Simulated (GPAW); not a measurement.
Crystal: TiRh.

```
Rh Ti
1.0
     3.11520    0.00000    0.00000
     0.00000    3.11520    0.00000
     0.00000    0.00000    3.11520
Rh Ti
1 1
Direct
  0.00000 0.00000 0.00000
  0.50000 0.50000 0.50000
```

The cell comes from a database or a generator and needn't be the stable form of this composition.

- Program: GPAW 26.7.0
- Task: relaxation of cell and atoms
- Functional: PBEsol
- Dispersion: D3(BJ)
- Potentials or basis: PAW data sets generated in the run's folder for this functional
- Cutoff: 600 eV
- Basis: pw
- k mesh: 9 × 9 × 9
- Occupations: fermi-dirac, width 0.05 eV
- Spin: no spin polarisation

At the start: pressure -13.8 GPa; volume 15.12 Å³/atom.

Q: Where does the relaxation end?

A: Over 4 steps the energy falls by 44.3 meV/atom and the volume is 14.07 Å³/atom (-6.9 %); space group Pm-3m (No. 221, to 0.05 Å).

The path:
| step | energy change (eV) | largest force (eV/Å) | pressure (GPa) | volume (Å³) |
| --- | --- | --- | --- | --- |
| 1 | 0.0000 | 0.0000 | -13.76 | 30.23 |
| 2 | -0.0565 | 0.0000 | -8.94 | 29.40 |
| 3 | -0.0879 | 0.0000 | 0.93 | 28.03 |
| 4 | -0.0886 | 0.0000 | -0.05 | 28.15 |

Final structure:
```
Rh Ti
1.0
     3.04199    0.00000    0.00000
     0.00000    3.04199    0.00000
     0.00000    0.00000    3.04199
Rh Ti
1 1
Direct
  0.00000 0.00000 0.00000
  0.50000 0.50000 0.50000
```

Caveat: the real-space grid changes only in steps as the cell moves; pairwise dispersion overbinds metals, which lowers pressure and volume.

Cost: the PBEsol+D3(BJ) cell relaxation behind this (2 atoms in its input) took 59 s of wall time on one thread of Intel Xeon Platinum 8375C (Ice Lake). The host was shared with other jobs.
